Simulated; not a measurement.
**BAsO$_{4}$: the gap under pressure**

BAsO$_{4}$, I-4, a = 4.486 Å, c = 6.814 Å. The structure is a COD entry; whether it is the stable form wasn't checked. The program: r2SCAN, PAW, 500 eV, Γ-centred 8×8×8 mesh on 6 atoms, Gaussian smearing 0.02 eV; no spin polarisation. Cell and atoms are relaxed at each pressure, and no other structure is tried, so the rows at high pressure may lie past a change of phase. The gap is sought over the whole zone. The pressures are the targets, met within 0.05 GPa.

```
P (GPa) gap y (eV)
   -1.0       5.493
    0.0       5.522
    1.0       5.548
    4.0       5.618
   12.0       5.663
   25.0           ?
   50.0       5.827
   90.0       6.088
```

Task: Fit y = E0 + αP + βP² to the other rows and predict the missing gap.

Result: Least squares on the rows shown. y = 5.5436 + 0.0066249 P − 7.4194×10⁻⁶ P². So α = 6.6 meV/GPa, but the rows at 0 and 1 GPa alone give 25 meV/GPa, so the parabola doesn't give the slope at zero pressure. With a term in P³ added, the coefficient of P becomes 0.01635, 147 % more, which shows how far this figure hangs on the form. At P = 25.0 the fit asked for gives 5.705 eV. The run gave 5.633 eV, so the fit is 0.072 eV too high, 12 % of the span of the series, against an rms of 0.032 eV on the fitted rows. With a term in P³ added, a fit to the same known rows predicts 5.768 eV, further off still. Also, among the fitted rows a band edge sits at another point of the zone at 12, 50, 90 GPa than at zero pressure, so one curve spans more than one gap, which can bend the series.

The mesh isn't the same in all rows (8×8×8, 10×10×10). Semilocal functionals give gaps under the measured ones; changes of the gap mostly carry over better.

Timing: 15 of the runs behind this (inputs of 6 atoms) took 46 s to 4.5 min of wall time each (median 2.4 min), on one thread of Arm Neoverse V1. Among them: r2SCAN cell relaxation, 2.4 min. Launch command: `dft run input.yaml --threads 1 --pin off --max-ram 2560MiB --backend cpu --events-out ev --progress --plain --runs-dir out`. The hosts were shared with other jobs. The program was a development build.
